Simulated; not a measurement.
Two inputs for LaF3

Cell: a Materials Project structure (computed, not necessarily an observed phase), atoms as given.

Space group P-3c1 (No. 165); a = 7.1672, c = 7.3318 Å, γ = 120.00°.

| site | Wyckoff | site symmetry | x | y | z |
| --- | --- | --- | --- | --- | --- |
| La | 6f | .2. | 0.3418 | 0.3418 | 0.7500 |
| F7 | 2a | 32. | 0.0000 | 0.0000 | 0.7500 |
| F9 | 4d | 3.. | 0.3333 | 0.6667 | 0.8177 |
| F13 | 12g | 1 | 0.3119 | 0.9440 | 0.5814 |

One atom of each set is listed.

Reference run. Computed with an electronic-structure code: DFT, PBE, plane waves and PAW, scalar-relativistic, 420 eV cutoff, Γ-centred 4×4×3 k-points, Fermi–Dirac smearing 0.02 eV.

Q: The input is changed as follows: `scf.n_extra_bands`: not typed → 2; `kpoints.mp_grid.shift`: not typed → [0.5, 0.5, 0.5]; `hamiltonian.xc`: pbe → revpbe. What happens to V_zz (10²¹ V/m²) and η?

A: 

```json
{"site": "La", "V_zz reference": "-3.25", "η reference": "0.86", "V_zz changed": "-3.19", "η changed": "0.87"}
{"site": "F7", "V_zz reference": "-2.48", "η reference": "0.00", "V_zz changed": "-2.68", "η changed": "0.00"}
{"site": "F9", "V_zz reference": "-3.42", "η reference": "0.00", "V_zz changed": "-3.57", "η changed": "0.00"}
{"site": "F13", "V_zz reference": "-2.06", "η reference": "0.42", "V_zz changed": "-2.19", "η changed": "0.45"}
```

The largest change of V_zz is on F7, from -2.48 to -2.68. In per cent, |V_zz| changes by -2 on La, +4 to +8 on F (all sites that start above 0.5). Its pressure is 7 GPa, against 4 GPa in the reference run. SCF iterations: 7 and 8. New warnings: symmetry narrowed by mesh.

On the reference run: Without spin–orbit coupling (the program notes it for La) the gradients can shift by some per cent, and by up to a factor of two, as the program warns.

Cost: of two timed runs behind this (inputs of 24 atoms), the shorter needed 43 s of wall time and the longer 60 s, on one thread of Arm Neoverse V1. Launch command: `dft run input.yaml --threads 1 --pin off --max-ram 3072MiB --backend cpu --events-out ev --progress --plain --runs-dir out`. The hosts were shared, and the program was a development build.
